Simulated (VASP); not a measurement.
**TiCl2: equation of state with PBE**

TiCl2:

```
Ti Cl
1.0
     3.56100    0.00000    0.00000
    -1.78050    3.08392    0.00000
     0.00000    0.00000    5.87500
Ti Cl
1 2
Direct
  0.00000 0.00000 0.00000
  0.66667 0.33333 0.75000
  0.33333 0.66667 0.25000
```

```yaml
Program: VASP 6.6.1
Task: equation of state
Functional: PBE
Potentials_or_basis: VASP PAW PBE potentials, release 64 (Ti_sv, Cl)
Cutoff: 520 eV
k_mesh: 9 × 9 × 5
Occupations: fermi-dirac, width 0.05 eV
Spin: no spin polarisation
Further_INCAR_settings: ALGO = Normal; EDIFF = 1e-07; NBANDS = 20
```

```
Equilibrium volume                        : 20.33 Å³/atom
Bulk modulus at fixed shape and positions : 66 GPa
Pressure derivative of the bulk modulus   : 4.7
```

Energy against volume, from the lowest point:
```
volume (Å³/atom)  energy (meV/atom)
          20.216               0.00
          20.646               0.88
          21.076               5.21
          21.506              12.58
          21.936              22.65
          22.366              35.12
          22.796              49.70
```

All runs of the series together: 6.2 min on 1 thread of Intel(R) Xeon(R) Platinum 8559C (Emerald Rapids), with other jobs on the host.

Caveat: the cell was scaled at fixed shape and fractional positions, which overstates the stiffness of a crystal with free parameters, most of all of layers and chains; this functional lacks dispersion, which binds the layers, so the pressure and a relaxed spacing across them are unreliable.
